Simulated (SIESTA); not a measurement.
The system is TiSi.

```
Ti Si
1.0
     3.79895    0.00000    0.00000
     0.00000    1.80670    2.13948
     0.00000   -1.80670    2.13948
Ti Si
1 1
Direct
  0.00000 0.04484 0.04484
  0.50000 0.55666 0.55666
```

The cell comes from a database or a generator and needn't be the stable form of this composition.

Base run:

```yaml
Program: SIESTA 5.4.2
Functional: LDA
Potentials_or_basis: PseudoDojo 0.4 standard (LDA files)
Basis: DZP (energy shift 0.003 Ry; two zetas on semicore shells)
Grid_cutoff: 800 Ry
Energy_shift: 0.003 Ry
k_mesh: 7 × 10 × 10
Occupations: fermi-dirac, width 0.05 eV
Spin: no spin polarisation
```

Its results: band gap on the k mesh none (metal or under the smearing width); pressure -7.5 GPa; largest force 0.038 eV/Å.

Question: The run is repeated on the same cell with these changes: functional from LDA to PBEsol; potentials or basis from PseudoDojo 0.4 standard (LDA files) to PseudoDojo 0.4 standard (PBEsol files). What comes out?

Answer: Band gap on the k mesh none (metal or under the smearing width); pressure -3.9 GPa; largest force 0.048 eV/Å.

Caveats: the basis of atomic orbitals isn't converged, which shifts pressures, moduli and gaps.

Wall times with 2 atoms in the input: LDA band structure, 71 s; PBEsol band structure, 73 s. They ran on one thread of AMD EPYC 9R45 (Zen 5). Launch command of the longer: `siesta < TiSi.fdf > TiSi.out 2>&1`. Each time covers all that its run computed. The hosts were shared with other jobs.
